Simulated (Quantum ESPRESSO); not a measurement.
**SiS2 under changes of volume**

One of the cells (22.339 Å³/atom); the others are scaled copies at fixed shape and fractional positions:

```xyz
6
Lattice="-2.7796 2.7796 4.3370 2.7796 -2.7796 4.3370 2.7796 2.7796 -4.3370" Properties=species:S:1:pos:R:3 pbc="T T T"
S     1.3898    1.5732    3.2527
S     1.5732   -1.3898    5.4212
S     1.2064    4.1694    1.0842
S     1.3898    1.2064   -1.0842
Si    0.0000    0.0000    0.0000
Si    0.0000    2.7796    2.1685
```

The cell comes from a database or a generator and needn't be the stable form of this composition.

| Quantity | Value |
| --- | --- |
| Program | Quantum ESPRESSO 7.5 |
| Functional | PBEsol |
| Potentials or basis | GBRV 1.5 PBEsol |
| Cutoff | 612 eV |
| Density cutoff | 4898 eV |
| k mesh | 7 × 7 × 7 |
| Occupations | fermi-dirac, width 0.05 eV |
| Spin | no spin polarisation |

```csv
volume (Å³/atom),energy over the lowest point (meV/atom),pressure (GPa),gap on the mesh (eV)
20.999,22.74,5.6,3.02
21.446,9.90,3.6,3.06
21.892,2.51,1.7,3.09
22.339,0.00,0.1,3.12
22.786,1.88,-1.4,3.15
23.233,?,?,?
23.679,17.07,-3.9,3.15
```

What does the run at 23.233 Å³/atom give?

Energy over the lowest point 7.71 meV/atom; pressure -2.7 GPa; gap on the mesh 3.17 eV.

Worked out: A Birch-Murnaghan fit of order 3 (a polynomial in V^(-2/3)) to the other rows has its minimum at 22.36 Å³/atom with B0 = V·E''(V) = 78 GPa and B' = 4.3 at fixed shape and positions, which overstates the stiffness. It gives 7.71 meV/atom at 23.233 Å³/atom, against the run's 7.71, and -dE/dV = -2.7 GPa, against -2.7. A parabola through the other rows of the gap, of slope 0.333 eV per unit of ln V there, gives 3.15 eV, against the run's 3.17.

Energies are extrapolated to zero smearing.

Caveats: an odd mesh through Γ misses points on the zone boundary, where band edges often lie.

Cost: 7 timed runs behind this (PBEsol single point; inputs of 6 atoms) needed 59 to 69 s of wall time each (median 60 s), on 2 MPI ranks of AMD EPYC 7R43 (Zen 3). Launch command: `OMP_NUM_THREADS=1 mpirun -n 2 pw.x -nk 2 -in pw.in > pw.out`. The hosts were shared, so the times are rough.
